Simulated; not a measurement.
**Rb$_{2}$PdBr$_{6}$: reading a single point**

```
CELL_PARAMETERS angstrom
0.00000 5.00561 5.00561
5.00561 0.00000 5.00561
5.00561 5.00561 0.00000
ATOMIC_POSITIONS crystal
Pd 0.00000 0.00000 0.00000
Rb 0.25000 0.25000 0.25000
Rb 0.75000 0.75000 0.75000
Br 0.75000 0.25000 0.25000
Br 0.25000 0.75000 0.25000
Br 0.25000 0.75000 0.75000
Br 0.75000 0.25000 0.75000
Br 0.25000 0.25000 0.75000
Br 0.75000 0.75000 0.25000
```

Level: a composed functional ({exchange: pbe, correlation: pbe, exx: {coeff: 0.215, omega: 0.289}}), no spin polarisation; 420 eV; 4×4×4 Γ-centred mesh; fermi-dirac occupations (width 0.0488 eV); the program, fixed geometry.

(1) Is the cell too large or too small?

(2) Describe some of the short contacts.

(3) What is the band gap?

(4) Which atom feels the largest force, and which way?

Origin: a database entry at a rescaled volume. Caveats: the exchange threshold is loose for a stress; the SCF threshold is loose for a stress.

## Answers

(1) The pressure is 2.3 GPa (compression positive), so with the atoms held at these fractions the cell would first expand.

(2) Pd–Br at 2.50 Å: least valence density 0.50 e/Å³ and ELF 0.34 there. Rb–Br at 3.54 Å: least valence density 0.06 e/Å³ and ELF 0.03 there, a closed-shell (ionic or weak) contact. These are pseudo-fields; inside the PAW spheres they differ from the all-electron ones.

(3) The gap is 0.61 eV, indirect (the least direct gap found is 0.65 eV).

(4) The largest is on Br4 (and as large on other atoms): 0.60 eV/Å, components (-0.60, 0.00, 0.00). It makes 0° with the line to a nearest neighbour, Pd1 at 2.50 Å, pointing towards it.

Run time: the run behind this (9 atoms in its input) needed 11 min of wall time on 2 threads of Arm Neoverse N1, with a peak memory of 3.8 GiB. The command was `dft run input.yaml --threads 2 --pin off --max-ram 5632MiB --backend cpu --events-out ev --progress --plain --runs-dir out`. The host was shared, and the program was a development build.
